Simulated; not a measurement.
The cell is COD entry 1523300, as deposited and not checked against the literature; nothing was relaxed.

ScPt3: DFT, PBEsol, PAW with the program's default frozen-core files, scalar-relativistic.

Command: `dft run input.yaml --threads 1 --pin off --max-ram 4096MiB --backend cpu --events-out ev --progress --plain --runs-dir out` The run took 31 s on 1 thread of Arm Neoverse V1, on a shared host, peak memory 0.44 GiB.

```yaml
crystal:
  lattice:
    - [3.954, 0.0, 0.0]
    - [0.0, 3.954, 0.0]
    - [0.0, 0.0, 3.954]
  atoms:
    - { symbol: Sc, position: [0.0, 0.0, 0.0] }
    - { symbol: Pt, position: [0.0, 0.5, 0.5] }
    - { symbol: Pt, position: [0.5, 0.0, 0.5] }
    - { symbol: Pt, position: [0.5, 0.5, 0.0] }
kpoints:
  mp_grid: { grid: [9, 9, 9] }
  band_path:
    path:
      - [0.0, 0.0, 0.0]
      - [0.0, 0.5, 0.0]
      - [0.5, 0.5, 0.0]
      - [0.0, 0.0, 0.0]
      - [0.5, 0.5, 0.5]
      - [0.0, 0.5, 0.0]
      - [0.5, 0.5, 0.5]
      - [0.5, 0.5, 0.0]
    npoints: 14
scf:
  occupations: { method: fermi_dirac, width: 0.03 }
hamiltonian:
  xc: pbesol
  pseudopotentials: { kind: paw }
output:
  forces: true
  stress: true
  eigenvalues: true
  efg: { contact_densities: true }
  populations: true
  bader: true
  dos: { projected: true, de: 0.2, e_range: [-14, 8] }
  write_density: true
  write_potential: true
  elf: true
  volumetric_format: npy
```

Output:

```
Pt: output.efg is read without spin–orbit coupling, which moves field gradients at and beside such atoms by some per cent and up to a factor of two; PAW files take it under magnetization.noncollinear and magnetization.spin_orbit
Engine: dft
Pseudopotentials: kind: paw
Pseudopotential: Sc, paw, valence charge 11, recommended cutoff 420 eV (normal)
Pseudopotential: Pt, paw, valence charge 18, recommended cutoff 420 eV (normal)
Functional definition: PBEsol
  exchange = pbesol_x
  correlation = pbesol_c
Crystal: 4 atoms, lattice volume = 61.817 Å³
Basis set: ecut = 420 eV, 1213 PW (Γ), exchange–correlation on 54×54×54 points (8 copies of the dense FFT grid, shifted against one another)
Bands: 39, of which v1, the nominal top of the filled ones, is band 33 counted from 1 (32 counted from 0)
Symmetry: 48 space group operations
Space group: Pm-3m (ITA 221), of the structure as read, at distance tolerance 4.0e-5 Å
k-points: 35 of 729
Non-local potential: Sc, projectors of the file, l = 0: 3, l = 1: 2, l = 2: 3, l = 3: 1
Non-local potential: Pt, projectors of the file, l = 0: 3, l = 1: 2, l = 2: 2, l = 3: 1
PAW form: soft (Blöchl's): semilocal exchange-correlation on the pseudo side does not see the compensation charge
PAW frozen core: Sc, regenerated for the run's functional, and the local potential with it (the file was generated under x = pbe(κ = 0.804, μ = 0.2195149727645171), c = pbe(β = 0.06672455060314922))
PAW frozen core: Pt, regenerated for the run's functional, and the local potential with it (the file was generated under x = pbe(κ = 0.804, μ = 0.2195149727645171), c = pbe(β = 0.06672455060314922))
PAW one-centre angular grid: Sc, 590 points (default); XC on 64 Gauss nodes
PAW one-centre angular grid: Pt, 590 points (default); XC on 64 Gauss nodes
Initial density: superposition of atomic densities (neutral atoms: chi_scale 0, normalization atom), corrected by the library's trained network
Initial wavefunctions: pseudopotential atomic-orbital guess
Functional: x = pbesol(κ = 0.804, μ = 0.12345679012345678), c = pbesol(β = 0.046)
SCF iter   1: F=—  HF=-39267.102427 eV  |F-HF|=—  |Δ(HF+E_count)|=         —  Δρ=7.81e-3  dr2=5.05e-2  ethr=1.77e-3  ⟨swp⟩=5.8  Hψ=4334  notcnv=0
preconditioner: auto → Kerker (q_TF=auto, 2.751 Å⁻¹)  [metal: Δε(μ)=0.011 eV  Ē_g=10.053 eV  σ=0.030 eV  W_gap=0.09  n_scr=18 (ndim 8)  ℏωp=29.5 eV  f_vac=0.000  D(μ)=2.69/eV (n_scr^D=26)]
SCF iter   2: F=—  HF=-39267.096998 eV  |F-HF|=—  |Δ(HF+E_count)|=   5.43e-3  Δρ=3.86e-3  dr2=1.38e-2  ethr=7.78e-5  ⟨swp⟩=2.3  Hψ=2119  notcnv=0  defer=45
SCF iter   3: F=—  HF=-39267.094508 eV  |F-HF|=—  |Δ(HF+E_count)|=   2.49e-3  Δρ=7.79e-4  dr2=8.00e-4  ethr=2.13e-5  ⟨swp⟩=2.0  Hψ=2010  notcnv=0  defer=45
SCF iter   4: F=—  HF=-39267.094335 eV  |F-HF|=—  |Δ(HF+E_count)|=   1.72e-4  Δρ=1.62e-4  dr2=3.25e-5  ethr=1.23e-6  ⟨swp⟩=2.1  Hψ=1760  notcnv=0  defer=45
SCF iter   5: F=—  HF=-39267.094295 eV  |F-HF|=—  |Δ(HF+E_count)|=   4.04e-5  Δρ=3.95e-5  dr2=1.09e-6  ethr=5.01e-8  ⟨swp⟩=2.0  Hψ=1863  notcnv=0  defer=45
SCF iter   6: F=-39267.094295 eV  HF=-39267.094295 eV  |F-HF|=3.76e-8  |Δ(HF+E_count)|=   1.99e-7  Δρ=9.35e-6  dr2=6.36e-8  ethr=1.54e-10  ⟨swp⟩=10.9  Hψ=8552  notcnv=0
SCF 1 converged in 6 iterations: F = -39267.094295 eV  dr2 = 6.36e-8
  greatest PAW one-centre occupation: 1.000 electrons in one spin orbital (limit 2), on the Pt atom at site 3 (counted from 0), in its partial waves of l = 0
NSCF: frozen V_eff on 99 k-points
SCF converged after 6 iterations
Free energy (F): -39267.094295 eV
Harris-Foulkes:  -39267.094295 eV  (|F-HF|=3.76e-8)
Internal energy: -39267.086825 eV  (E = F + TS)
E sigma→0 (E₀):  -39267.090560 eV
Entropy (-TS):   -0.007470 eV (-1.867 meV/atom)
Fermi energy:    20.729157 eV
--- Per-component energies (eV) ---
  E_band       = -566.837542
  E_kinetic    = 2180.894445
  E_local      = -5392.862926  (includes V_loc(G=0)·N_el)
  E_nonlocal   = 688.503454
  E_hartree    = 1993.699785
  E_xc         = -888.775000
  E_vxc        = -1041.625225  (∫ρ·V_xc dr)
  E_paw        = -28880.488915  (= ΣΔE_a)
  E_vpaw       = -989.129564  (= ΣTr[D̂ρ^β])
  E_aug_tail   = 0.000586  (compensation charges beyond the density's cutoff)
  E_ewald      = -8969.048222
  E_core_change = 0.989969  (= ΣΔE_core)
  E_smearing   = -0.007470  (= −TS)
  E_closure    = -0.000000  (closes the sum)
  Σ components = -39267.094295   (vs F -39267.094295, Δ=0.00e0)
--- Forces (eV/Å), atoms counted from 1 ---
  atom   1  Sc     0.00000000     0.00000000     0.00000000
  atom   2  Pt     0.00000000     0.00000000     0.00000000
  atom   3  Pt     0.00000000    -0.00000000     0.00000000
  atom   4  Pt     0.00000000     0.00000000     0.00000000
  max |Σ_I F_I| component: 8.62e-29 eV/Å
--- Stress (GPa, compression-positive) ---
       -0.251359       0.000000       0.000000
        0.000000      -0.251359       0.000000
        0.000000       0.000000      -0.251359
  P = ⅓ Tr σ = -0.2514 GPa (-2.514 kbar)
--- PAW observables at the nuclei: V_zz in 10²¹ V/m², potentials from the cell's mean, atoms counted from 1 ---
  atom   1  Sc V_zz =    +0.000000   η = 0.0000   by run symmetry: forbidden
            electrostatic potential = -2384.196714 V   contact ρ = 48431.121646 e/Å³
  atom   2  Pt V_zz =    -5.020071   η = 0.0000   by run symmetry: allowed
            electrostatic potential = -16125.392762 V   contact ρ = 12069406.688952 e/Å³
  atom   3  Pt V_zz =    -5.020071   η = 0.0000   by run symmetry: allowed
            electrostatic potential = -16125.392762 V   contact ρ = 12069406.688952 e/Å³
  atom   4  Pt V_zz =    -5.020071   η = 0.0000   by run symmetry: allowed
            electrostatic potential = -16125.392762 V   contact ρ = 12069406.688952 e/Å³
--- Band table (eV; the first three rows and the last of 35) ---
  k-point 0: bands = ["-77.6803", "-77.6508", "-77.6508", "-32.0041", "-32.0041", "-32.0041", "-31.8127", "-31.8127", "-31.8127", "-31.7118", "-31.7118", "-31.7118", "-28.0006", "-6.7573", "-6.7573", "-6.7573", "11.5251", "14.3289", "14.6188", "14.6188", "14.8807", "14.8807", "14.8807", "17.9426", "17.9426", "17.9426", "19.6829", "19.6829", "20.7360", "21.2215", "21.2215", "21.2215", "23.1182", "23.1182", "23.1182", "24.1101", "24.1101", "25.2170", "25.2170"]
  k-point 1: bands = ["-77.6795", "-77.6516", "-77.6508", "-31.9992", "-31.9992", "-31.9960", "-31.8141", "-31.8141", "-31.8131", "-31.7214", "-31.7154", "-31.7154", "-27.9994", "-6.7648", "-6.7585", "-6.7585", "11.6860", "14.4284", "14.6806", "14.7517", "14.9354", "14.9793", "14.9793", "17.8527", "17.9835", "17.9835", "19.5499", "19.6958", "20.5957", "20.6319", "20.6319", "21.2219", "22.1858", "23.3382", "23.3382", "24.0389", "24.2639", "25.2040", "25.4683"]
  k-point 2: bands = ["-77.6773", "-77.6538", "-77.6508", "-31.9856", "-31.9856", "-31.9726", "-31.8186", "-31.8186", "-31.8140", "-31.7488", "-31.7248", "-31.7248", "-27.9962", "-6.7838", "-6.7615", "-6.7615", "12.1503", "14.6966", "14.8421", "15.0894", "15.1321", "15.2714", "15.2714", "17.6109", "18.0688", "18.0688", "19.1778", "19.6197", "19.6197", "19.7048", "20.2050", "20.5806", "21.2229", "23.2100", "23.2100", "23.8507", "24.1396", "25.1732", "26.3986"]
  k-point 34: bands = ["-77.6611", "-77.6602", "-77.6602", "-32.1010", "-31.9597", "-31.9584", "-31.9584", "-31.7426", "-31.7426", "-31.7149", "-31.7149", "-31.7145", "-27.9948", "-6.7861", "-6.7838", "-6.7838", "14.1313", "14.2353", "14.2353", "14.9042", "16.9408", "16.9408", "17.0551", "17.7523", "17.9414", "17.9414", "18.5332", "18.5332", "19.8353", "20.0541", "20.0541", "20.7837", "20.8943", "21.6805", "21.6805", "23.3654", "23.3654", "23.8127", "24.7728"]
--- Löwdin populations: 4 sites ---
  site symbol       q [e]
     0     Sc     10.8322
     1     Pt     17.8800
     2     Pt     17.8800
     3     Pt     17.8800
  spilling = 0.008123 (of n_electrons = 65.000000)
--- Bader charges: 4 sites ---
  site symbol  charge [e]  shift [e]
     0     Sc      1.6135     0.0001
     1     Pt     -0.5378     0.0000
     2     Pt     -0.5378     0.0000
     3     Pt     -0.5378     0.0000
  estimated error of the sums over rays = 2.2e-4 e
```

populations.tsv:

```
# site	symbol	l	j	q
# orbitals = lowdin
# n_electrons = 65.000000
# spilling = 0.008123
0	Sc	0_3S	-	1.971561
0	Sc	0_4S	-	0.866722
0	Sc	1_3P	-	5.994648
0	Sc	2_3D	-	1.999222
1	Pt	0_5S	-	1.973311
1	Pt	0_6S	-	0.972542
1	Pt	1_5P	-	5.992501
1	Pt	2_5D	-	8.941601
2	Pt	0_5S	-	1.973311
2	Pt	0_6S	-	0.972542
2	Pt	1_5P	-	5.992501
2	Pt	2_5D	-	8.941601
3	Pt	0_5S	-	1.973311
3	Pt	0_6S	-	0.972542
3	Pt	1_5P	-	5.992501
3	Pt	2_5D	-	8.941601
```

bader_charges.tsv:

```
# site	symbol	x_ang	y_ang	z_ang	partial_charge_e	electrons	volume_ang3	relative_density_drop	shared_charge_e	partial_wave_shift_e
# quadrature_error_electrons = 2.2e-4
0	Sc	0.0000	0.0000	0.0000	1.61353	19.38647	9.15	-	1.61353	0.00012
1	Pt	0.0000	1.9770	1.9770	-0.53785	78.53785	17.56	-	-0.53785	0.00004
2	Pt	1.9770	0.0000	1.9770	-0.53784	78.53784	17.56	-	-0.53784	0.00004
3	Pt	1.9770	1.9770	0.0000	-0.53784	78.53784	17.56	-	-0.53784	0.00004
```

Spin polarisation is left out, and whether a magnetic state lies lower isn't shown here.
